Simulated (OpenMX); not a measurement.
# Bi (P2/m) in OpenMX: further runs

Runs on Bi. Level: PBE. Tasks: single point.

Everything below comes from runs of OpenMX 3.8.5. Logs are shortened: lines on timing, memory, paths and dates and some standing lists are left out, and cuts for length are marked.

### Step 1. The structure

The structure is monoclinic, space group P2/m (No. 10). The conventional cell has a = 3.195 Å, b = 3.178 Å, c = 6.357 Å, α = 90.00°, β = 90.72°, γ = 90.00°. Bi (site symmetry m) is surrounded by 6 Bi at 3.18 to 3.20 Å.

This isn't the form of Bi at room conditions, which is rhombohedral.

### Step 2. Single point, PBE

File Bi.dat:

```
System.CurrrentDirectory             ./
System.Name                          Bi
DATA.PATH                            ./DFT_DATA13
level.of.stdout                      1
level.of.fileout                     0
Species.Number                       1
<Definition.of.Atomic.Species
  Bi  Bi8.0-s3p2d2f1         Bi_PBE13
Definition.of.Atomic.Species>

Atoms.Number                         2
Atoms.SpeciesAndCoordinates.Unit     FRAC
<Atoms.SpeciesAndCoordinates
    1  Bi    0.5442472500    0.0000000000    0.7495778900   7.500  7.500
    2  Bi    0.4557527500    0.0000000000    0.2504221100   7.500  7.500
Atoms.SpeciesAndCoordinates>

Atoms.UnitVectors.Unit               Ang
<Atoms.UnitVectors
     3.1946090396    0.0000000000    0.0000000000
     0.0000000000    3.1781022620    0.0000000000
    -0.0793675179    0.0000000000    6.3567985340
Atoms.UnitVectors>

scf.XcType                           GGA-PBE
scf.SpinPolarization                 off
scf.ElectronicTemperature            580.226
scf.energycutoff                     500.0
scf.maxIter                          100
scf.EigenvalueSolver                 band
scf.Kgrid                            7 7 3
scf.Mixing.Type                      rmm-diisk
scf.Init.Mixing.Weight               0.05
scf.Min.Mixing.Weight                0.001
scf.Max.Mixing.Weight                0.3
scf.Mixing.History                   25
scf.Mixing.StartPulay                8
scf.criterion                        1.0e-8
scf.stress.tensor                    on
MD.Type                              nomd
```

Potentials or basis: OpenMX 2013 PBE set, Bi8.0-s3p2d2f1, grid cutoff 500 Ry.

Started as:

```
> openmx Bi.dat -nt 1 > Bi.std
```

Bi.out:

```text
Required cutoff energy (Ryd) for 3D-grids = 500.0000
      Used cutoff energy (Ryd) for 3D-grids = 477.7854, 482.6862, 482.5960
  Num. of grids of a-, b-, and c-axes = 42, 42, 84

  Num.Grid1.    42
  Num.Grid2.    42
  Num.Grid3.    84

  Cell_Volume =    435.532470262096 (Bohr^3)
  GridVol     =      0.002939291587 (Bohr^3)
  Cell vectors (bohr) of the grid cell (gtv)
    gtv_a =  0.143736564892,  0.000000000000,  0.000000000000
    gtv_b =  0.000000000000,  0.142993867592,  0.000000000000
    gtv_c = -0.001785510253,  0.000000000000,  0.143007230879
    |gtv_a| =  0.143736564892
    |gtv_b| =  0.142993867592
    |gtv_c| =  0.143018376898

***********************************************************

***********************************************************
                  SCF history at MD= 1
***********************************************************

   SCF=   1  NormRD=  1.000000000000  Uele= -22.740468957285
   SCF=   2  NormRD=  0.588226457101  Uele= -22.783847484857
   SCF=   3  NormRD=  0.533687102097  Uele= -22.834113885334
   SCF=   4  NormRD=  0.340673615452  Uele= -23.012540966107
   SCF=   5  NormRD=  0.219089247563  Uele= -23.124009699395
   SCF=   6  NormRD=  0.142068857532  Uele= -23.193685850245
   SCF=   7  NormRD=  0.092993836292  Uele= -23.237234888451
   SCF=   8  NormRD=  0.061515818602  Uele= -23.264438395460
   SCF=   9  NormRD=  0.005389903002  Uele= -23.309836789116
   SCF=  10  NormRD=  0.000349717636  Uele= -23.309082249837
   SCF=  11  NormRD=  0.000416328683  Uele= -23.309082012003
   SCF=  12  NormRD=  0.000016581250  Uele= -23.309072045511
   SCF=  13  NormRD=  0.000003565145  Uele= -23.309070100699
   SCF=  14  NormRD=  0.000000560182  Uele= -23.309070044986
   SCF=  15  NormRD=  0.000000030458  Uele= -23.309070289138
   SCF=  16  NormRD=  0.000000002744  Uele= -23.309070285208

***********************************************************
        Total energy (Hartree) at MD = 1
***********************************************************

  Uele.        -23.309070285208

  Ukin.         78.720395120083
  UH0.       -1716.767468410032
  UH1.           0.003807658688
  Una.         -65.887592783004
  Unl.         -11.499961151346
  Uxc0.        -15.270729468491
  Uxc1.        -15.270729468491
  Ucore.      1594.126903995582
  Uhub.          0.000000000000
  Ucs.           0.000000000000
  Uzs.           0.000000000000
  Uzo.           0.000000000000
  Uef.           0.000000000000
  UvdW           0.000000000000
  Utot.       -151.845374507010

  Note:
[... 19 lines left out ...]
  (see also PRB 72, 045121(2005) for the energy contributions)

  Chemical potential (Hartree)      -0.160981429912

***********************************************************
           Eigenvalues (Hartree) of SCF KS-eq.
***********************************************************

   Chemical Potential (Hatree) =  -0.16098142991156
   Number of States            =  29.99999999999991
   Eigenvalues
              Up-spin           Down-spin

   kloop=0
   k1=  -0.42857 k2=  -0.42857 k3=  -0.33333

    1   -0.98577249526441  -0.98577249526441
    2   -0.98533633167024  -0.98533633167024
    3   -0.98499202781608  -0.98499202781608
    4   -0.98489538101935  -0.98489538101935
    5   -0.98322056138832  -0.98322056138832
    6   -0.98310844772251  -0.98310844772251
[... 15 lines left out ...]
   22    0.10032499747960   0.10032499747960
   23    0.19349608624860   0.19349608624860
   [... 29 higher levels ...]

   kloop=1
   k1=  -0.42857 k2=  -0.42857 k3=   0.00000

    1   -0.98733775005077  -0.98733775005077
    2   -0.98608114357567  -0.98608114357567
    3   -0.98605103846276  -0.98605103846276
    4   -0.98531305928999  -0.98531305928999
    5   -0.98478979726496  -0.98478979726496
    6   -0.98182285045176  -0.98182285045176
[... 15 lines left out ...]
   22    0.11530079585526   0.11530079585526
   23    0.13718332548537   0.13718332548537
   [... 29 higher levels ...]

   [... 71 further k-points ...]

   kloop=73
   k1=   0.00000 k2=  -0.00000 k3=   0.00000

    1   -0.99319462174922  -0.99319462174922
    2   -0.99193625617946  -0.99193625617946
    3   -0.99139685767173  -0.99139685767173
    4   -0.98204342987970  -0.98204342987970
    5   -0.98202130837808  -0.98202130837808
    6   -0.98162856214783  -0.98162856214783
[... 15 lines left out ...]
   22    0.23554431777585   0.23554431777585
   23    0.24085380476396   0.24085380476396
   [... 29 higher levels ...]

***********************************************************
                   Mulliken populations
***********************************************************

  Total spin moment (muB)   0.000000000

                    Up spin      Down spin     Sum           Diff
      1   Bi      7.500000000  7.500000000  15.000000000   0.000000000
      2   Bi      7.500000000  7.500000000  15.000000000   0.000000000

 Sum of MulP: up   =    15.00000 down          =    15.00000
              total=    30.00000 ideal(neutral)=    30.00000

  Decomposed Mulliken populations

    1   Bi          Up spin      Down spin     Sum           Diff
            multiple
  s           0    0.951496552  0.951496552   1.902993104   0.000000000
   sum over m      0.951496552  0.951496552   1.902993104   0.000000000
  s           1    0.024064842  0.024064842   0.048129683   0.000000000
   sum over m      0.024064842  0.024064842   0.048129683   0.000000000
  s           2   -0.003174713 -0.003174713  -0.006349425   0.000000000
   sum over m     -0.003174713 -0.003174713  -0.006349425   0.000000000
   sum over m+mul  0.972386681  0.972386681   1.944773363   0.000000000
  px          0    0.412898565  0.412898565   0.825797129   0.000000000
  py          0    0.415314526  0.415314526   0.830629052   0.000000000
  pz          0    0.389516504  0.389516504   0.779033008   0.000000000
   sum over m      1.217729595  1.217729595   2.435459189   0.000000000
  px          1   -0.012672653 -0.012672653  -0.025345306   0.000000000
  py          1   -0.011393446 -0.011393446  -0.022786892   0.000000000
  pz          1   -0.013432433 -0.013432433  -0.026864866   0.000000000
   sum over m     -0.037498532 -0.037498532  -0.074997064   0.000000000
   sum over m+mul  1.180231063  1.180231063   2.360462125   0.000000000
  d3z^2-r^2   0    0.999330649  0.999330649   1.998661299   0.000000000
  dx^2-y^2    0    0.999290834  0.999290834   1.998581668   0.000000000
  dxy         0    0.999245972  0.999245972   1.998491943   0.000000000
  dxz         0    0.999486903  0.999486903   1.998973806   0.000000000
  dyz         0    0.999276856  0.999276856   1.998553712   0.000000000
   sum over m      4.996631214  4.996631214   9.993262429   0.000000000
  d3z^2-r^2   1    0.058840553  0.058840553   0.117681106   0.000000000
  dx^2-y^2    1    0.064515640  0.064515640   0.129031279   0.000000000
  dxy         1    0.047858606  0.047858606   0.095717212   0.000000000
  dxz         1    0.047234718  0.047234718   0.094469435   0.000000000
  dyz         1    0.046469965  0.046469965   0.092939931   0.000000000
   sum over m      0.264919482  0.264919482   0.529838964   0.000000000
   sum over m+mul  5.261550696  5.261550696  10.523101393   0.000000000
  f5z^2-3r^2  0    0.013375462  0.013375462   0.026750924   0.000000000
  f5xz^2-xr^2 0    0.014849580  0.014849580   0.029699160   0.000000000
  f5yz^2-yr^2 0    0.014492253  0.014492253   0.028984507   0.000000000
  fzx^2-zy^2  0    0.015330405  0.015330405   0.030660810   0.000000000
  fxyz        0   -0.001195382 -0.001195382  -0.002390764   0.000000000
  fx^3-3*xy^2 0    0.014466360  0.014466360   0.028932720   0.000000000
  f3yx^2-y^3  0    0.014512881  0.014512881   0.029025763   0.000000000
   sum over m      0.085831560  0.085831560   0.171663120   0.000000000
   sum over m+mul  0.085831560  0.085831560   0.171663120   0.000000000

    2   Bi          Up spin      Down spin     Sum           Diff
            multiple
  s           0    0.951496552  0.951496552   1.902993104   0.000000000
   sum over m      0.951496552  0.951496552   1.902993104   0.000000000
  s           1    0.024064842  0.024064842   0.048129683   0.000000000
   sum over m      0.024064842  0.024064842   0.048129683   0.000000000
  s           2   -0.003174713 -0.003174713  -0.006349425   0.000000000
   sum over m     -0.003174713 -0.003174713  -0.006349425   0.000000000
   sum over m+mul  0.972386681  0.972386681   1.944773363   0.000000000
  px          0    0.412898565  0.412898565   0.825797129   0.000000000
  py          0    0.415314526  0.415314526   0.830629052   0.000000000
  pz          0    0.389516504  0.389516504   0.779033008   0.000000000
   sum over m      1.217729595  1.217729595   2.435459189   0.000000000
  px          1   -0.012672653 -0.012672653  -0.025345306   0.000000000
  py          1   -0.011393446 -0.011393446  -0.022786892   0.000000000
  pz          1   -0.013432433 -0.013432433  -0.026864866   0.000000000
   sum over m     -0.037498532 -0.037498532  -0.074997064   0.000000000
   sum over m+mul  1.180231063  1.180231063   2.360462125   0.000000000
  d3z^2-r^2   0    0.999330649  0.999330649   1.998661299   0.000000000
  dx^2-y^2    0    0.999290834  0.999290834   1.998581668   0.000000000
  dxy         0    0.999245972  0.999245972   1.998491943   0.000000000
  dxz         0    0.999486903  0.999486903   1.998973806   0.000000000
  dyz         0    0.999276856  0.999276856   1.998553712   0.000000000
   sum over m      4.996631214  4.996631214   9.993262429   0.000000000
  d3z^2-r^2   1    0.058840553  0.058840553   0.117681106   0.000000000
  dx^2-y^2    1    0.064515640  0.064515640   0.129031279   0.000000000
  dxy         1    0.047858606  0.047858606   0.095717212   0.000000000
  dxz         1    0.047234718  0.047234718   0.094469436   0.000000000
  dyz         1    0.046469965  0.046469965   0.092939931   0.000000000
   sum over m      0.264919482  0.264919482   0.529838964   0.000000000
   sum over m+mul  5.261550696  5.261550696  10.523101392   0.000000000
  f5z^2-3r^2  0    0.013375462  0.013375462   0.026750924   0.000000000
  f5xz^2-xr^2 0    0.014849580  0.014849580   0.029699160   0.000000000
  f5yz^2-yr^2 0    0.014492253  0.014492253   0.028984507   0.000000000
  fzx^2-zy^2  0    0.015330405  0.015330405   0.030660810   0.000000000
  fxyz        0   -0.001195382 -0.001195382  -0.002390764   0.000000000
  fx^3-3*xy^2 0    0.014466360  0.014466360   0.028932720   0.000000000
  f3yx^2-y^3  0    0.014512881  0.014512881   0.029025763   0.000000000
   sum over m      0.085831560  0.085831560   0.171663119   0.000000000
   sum over m+mul  0.085831560  0.085831560   0.171663119   0.000000000

***********************************************************
       xyz-coordinates (Ang) and forces (Hartree/Bohr)
***********************************************************

<coordinates.forces
  2
    1    Bi     1.67917   0.00000   4.76492  -0.000386813205  0.000000005166  0.000479793651
    2    Bi     1.43608   0.00000   1.59188   0.000386813206 -0.000000005166 -0.000479793651
coordinates.forces>

***********************************************************
       Fractional coordinates of the final structure
***********************************************************

     1     Bi     0.54424725000000   0.00000000000000   0.74957789000000
     2     Bi     0.45575275000000   0.00000000000000   0.25042211000000
```

Run time: 7.2 min. Hardware: 1 thread of Intel Xeon Platinum 8175M at 2.50GHz (Skylake/Cascade Lake), shared host; peak memory 1.5 GiB.

What came out:

```yaml
Free_energy: -4131.9283 eV
Pressure: 5.9 GPa
Largest_force: 0.032 eV/Å
Band_gap_on_the_k_mesh: none (metal or under the smearing width)
```

Forces in eV/Å, atoms in the order of the input:
```
Bi  -0.020  0.000  0.025
Bi   0.020  0.000 -0.025
```

Caveat: the basis has few d functions beyond the semicore shells, which can make volumes several per cent too large; spin-orbit coupling is left out, which moves the levels of the heavy elements; the basis of atomic orbitals isn't converged, which shifts pressures, moduli and gaps.

### Step 3. Single point, PBE

This run uses another cell than the first one, of 33.61 Å³/atom, 1.042 times its volume.

Edit Bi.dat of step 2 so:

```diff
@@ -19,5 +19,5 @@
 <Atoms.UnitVectors
-     3.1946090396    0.0000000000    0.0000000000
-     0.0000000000    3.1781022620    0.0000000000
-    -0.0793675179    0.0000000000    6.3567985340
+     3.2383762460    0.0000000000    0.0000000000
+     0.0000000000    3.2216433200    0.0000000000
+    -0.0804548793    0.0000000000    6.4438887882
 Atoms.UnitVectors>
```

Potentials or basis: OpenMX 2013 PBE set, Bi8.0-s3p2d2f1, grid cutoff 500 Ry.

Started as:

```
> openmx Bi.dat -nt 1 > Bi.std
```

It took 7 min on 1 thread of Intel Xeon Platinum 8175M at 2.50GHz (Skylake/Cascade Lake), shared host; peak memory 1.6 GiB.

It converged, with:

| Quantity | Value |
| --- | --- |
| Free energy | -4132.0057 eV |
| Pressure | 3.2 GPa |
| Largest force | 0.042 eV/Å |
| Band gap on the k mesh | none (metal or under the smearing width) |

Forces in eV/Å, atoms in the order of the input:
```
Bi  -0.039  0.000  0.016
Bi   0.039  0.000 -0.016
```

Levels at points of the mesh, in eV from the Fermi level:
| k point | band 11 | band 12 | band 13 | band 14 | band 15 | band 16 | band 17 | band 18 | band 19 | band 20 |
| --- | --- | --- | --- | --- | --- | --- | --- | --- | --- | --- |
| (0.00, 0.00, 0.00) | -13.05 | -11.06 | -5.02 | 3.30 | 3.35 | 3.38 | 4.91 | 5.29 | 7.07 | 8.47 |

Caveat: the basis has few d functions beyond the semicore shells, which can make volumes several per cent too large; spin-orbit coupling is left out, which moves the levels of the heavy elements; the basis of atomic orbitals isn't converged, which shifts pressures, moduli and gaps.

### Step 4. Single point, PBE

This run uses another cell than the first one, of 34.96 Å³/atom, 1.083 times its volume.

Edit Bi.dat of step 3 so:

```diff
@@ -19,5 +19,5 @@
 <Atoms.UnitVectors
-     3.2383762460    0.0000000000    0.0000000000
-     0.0000000000    3.2216433200    0.0000000000
-    -0.0804548793    0.0000000000    6.4438887882
+     3.2809913467    0.0000000000    0.0000000000
+     0.0000000000    3.2640382254    0.0000000000
+    -0.0815136175    0.0000000000    6.5286865229
 Atoms.UnitVectors>
```

Started as:

```
> openmx Bi.dat -nt 1 > Bi.std
```

Run time: 7.3 min. Hardware: 1 thread of Intel Xeon Platinum 8175M at 2.50GHz (Skylake/Cascade Lake), shared host; peak memory 1.7 GiB.

It converged, with:

| Property | Result |
| --- | --- |
| Free energy | -4132.0443 eV |
| Pressure | 1.1 GPa |
| Largest force | 0.051 eV/Å |
| Band gap on the k mesh | none (metal or under the smearing width) |

Forces in eV/Å, atoms in the order of the input:
```
Bi  -0.050  0.000  0.011
Bi   0.050  0.000 -0.011
```

Levels at points of the mesh, in eV from the Fermi level:
| k point | band 13 | band 14 | band 15 | band 16 | band 17 | band 18 |
| --- | --- | --- | --- | --- | --- | --- |
| (0.00, 0.00, 0.00) | -4.78 | 3.19 | 3.24 | 3.27 | 4.71 | 5.07 |

Caveat: the basis has few d functions beyond the semicore shells, which can make volumes several per cent too large; spin-orbit coupling is left out, which moves the levels of the heavy elements; the basis of atomic orbitals isn't converged, which shifts pressures, moduli and gaps.

(Part 1 of 2 ends here.)
